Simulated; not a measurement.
Crystal: LaTe.

```xyz
2
Lattice="0.0000 2.9873 2.9873 2.9873 0.0000 2.9873 2.9873 2.9873 0.0000" Properties=species:S:1:pos:R:3 pbc="T T T"
La    0.0000    0.0000    0.0000
Te    2.9873    2.9873    2.9873
```

The cell isn't the ideal one: volume scaled by 0.8.

| Property | Result |
| --- | --- |
| Program | unnamed code |
| Task | relaxation of cell and atoms |
| Functional | PBE |
| Potentials or basis | built-in PAW |
| Cutoff | 420 eV |
| Density cutoff | 1680 eV |
| k mesh | 7 × 7 × 7 |
| Occupations | methfessel-paxton, width 0.1 eV |
| Spin | spin-orbit coupling, no magnetisation |

At the start: pressure 23.5 GPa; volume 26.66 Å³/atom.

How do energy, volume and symmetry change on relaxing?

Over 5 steps the energy falls by 437.5 meV/atom and the volume is 34.12 Å³/atom (+28.0 %); space group Fm-3m (No. 225, to 0.05 Å).

The path:
| step | energy change (eV) | largest force (eV/Å) | pressure (GPa) | volume (Å³) |
| --- | --- | --- | --- | --- |
| 1 | 0.0000 | 0.0000 | 23.48 | 53.32 |
| 2 | -0.5185 | 0.0000 | 12.90 | 57.97 |
| 3 | -0.8565 | 0.0000 | 2.34 | 65.64 |
| 4 | -0.8744 | 0.0000 | 0.39 | 67.77 |
| 5 | -0.8750 | 0.0000 | 0.02 | 68.23 |

Final structure:
```xyz
2
Lattice="0.0000 3.2433 3.2433 3.2433 0.0000 3.2433 3.2433 3.2433 0.0000" Properties=species:S:1:pos:R:3 pbc="T T T"
La    0.0000    0.0000    0.0000
Te    3.2433    3.2433    3.2433
```

A run of the PBE cell relaxation with spin-orbit coupling behind this (2 atoms in its input) needed 14 s on 2 threads of AMD EPYC 9R45 (Zen 5). The host was shared with other jobs. The program was a development build.
